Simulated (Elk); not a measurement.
## SnSe under changes of volume

One of the cells (27.271 Å³/atom); the others are scaled copies at fixed shape and fractional positions:

```xyz
2
Lattice="0.0000 3.0100 3.0100 3.0100 0.0000 3.0100 3.0100 3.0100 0.0000" Properties=species:S:1:pos:R:3 pbc="T T T"
Sn    0.0000    0.0000    0.0000
Se    3.0100    3.0100    3.0100
```

Measurements of this composition are mostly on another form, of space group No. 62.

* Program: Elk 11.2.3 (patched build)
* Functional: LDA
* Potentials or basis: APW+lo converged
* rgkmax: 10
* k mesh: 8 × 8 × 8
* Occupations: fermi-dirac, width 0.05 eV
* Spin: no spin polarisation

```csv
volume (Å³/atom),energy over the lowest point (meV/atom),gap on the mesh (eV)
25.635,0.00,0.78
26.180,2.53,0.75
26.725,8.86,0.70
27.271,18.69,0.61
27.816,?,?
28.362,47.22,0.45
28.907,65.34,0.38
```

Problem. What does the run at 27.816 Å³/atom give?

Solution. Energy over the lowest point 31.57 meV/atom; gap on the mesh 0.53 eV.

Worked out: A Birch-Murnaghan fit of order 3 (a polynomial in V^(-2/3)) to the other rows has its minimum at 25.58 Å³/atom, just outside them, with B0 = V·E''(V) = 60 GPa and B' = 4.1. It gives 31.56 meV/atom at 27.816 Å³/atom, against the run's 31.57. A parabola through the other rows of the gap, of slope -4.04 eV per unit of ln V there, gives 0.55 eV, against the run's 0.53.

Energies are extrapolated to zero smearing.

Caveats: spin-orbit coupling is left out, which moves the levels of the heavy elements.

A mesh can miss the band edges.

Run times: 7 timed runs behind this (LDA equation of state; inputs of 2 atoms) took 41 to 47 s of wall time each (median 43 s), on 2 threads of Arm Neoverse V2. Launch command: `OMP_NUM_THREADS=2 elk`. The hosts were shared with other jobs.
